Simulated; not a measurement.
Runs of the program on SiO2. Symmetry: P3_221, No. 154, trigonal system. Conventional cell: a = 4.917 Å, b = 4.917 Å, c = 5.432 Å, α = 90.00°, β = 90.00°, γ = 120.00°. Around Si (site symmetry 2) lie 4 O at 1.61 to 1.62 Å. Around O (site symmetry 1) lie 2 Si at 1.61 to 1.62 Å. The cell comes from a database or a generator and needn't be the stable form of this composition.

```csv
task,level,cell,k mesh,cutoff (eV),gap on the mesh (eV),pressure (GPa),relaxed volume (Å³/atom),largest force (eV/Å)
single point,PBE,as given,9 × 9 × 7,420,5.95,5.6,-,0.28
relaxation of cell and atoms,RPBE+D3(BJ),relaxed,6 × 6 × 5,420,6.18,0.0,(b),-
single point,PBE,as given,6 × 6 × 5,500,5.95,5.6,-,0.28
relaxation of cell and atoms,PBE,relaxed,6 × 6 × 5,420,5.68,0.0,13.36,-
relaxation of cell and atoms,r2SCAN+rVV10,relaxed,6 × 6 × 5,500,(a),0.0,12.26,0.01
```

Alike in all rows: potentials or basis built-in PAW; no spin polarisation; smearing fermi-dirac 0.05 eV.

Q: Estimate the missing entries.

A: (a) 6.60; (b) 11.79.

Caveats: odd divisions of the mesh miss points on the zone boundary, where band edges often lie, so the gap on the mesh can be too wide; the plane-wave basis is chosen anew once the cell has moved, so the energies of steps on either side of that aren't comparable (some runs); the PAW data sets come from PBE, with cores solved anew for the run's functional, which leaves a small shift of forces and pressure (some runs).

A k mesh can miss the band edges.

Cost: 5 timed runs behind this (inputs of 9 atoms) took 2.3 to 34 s of wall time each (median 24 s), on 4 threads of Arm Neoverse V2. Of these: PBE single point (2 runs), 2.3 to 6.8 s each; RPBE+D3(BJ) cell relaxation, 24 s; PBE cell relaxation, 25 s. The times give a sense of scale, and aren't a controlled comparison. The hosts were shared, and the program was a development build.
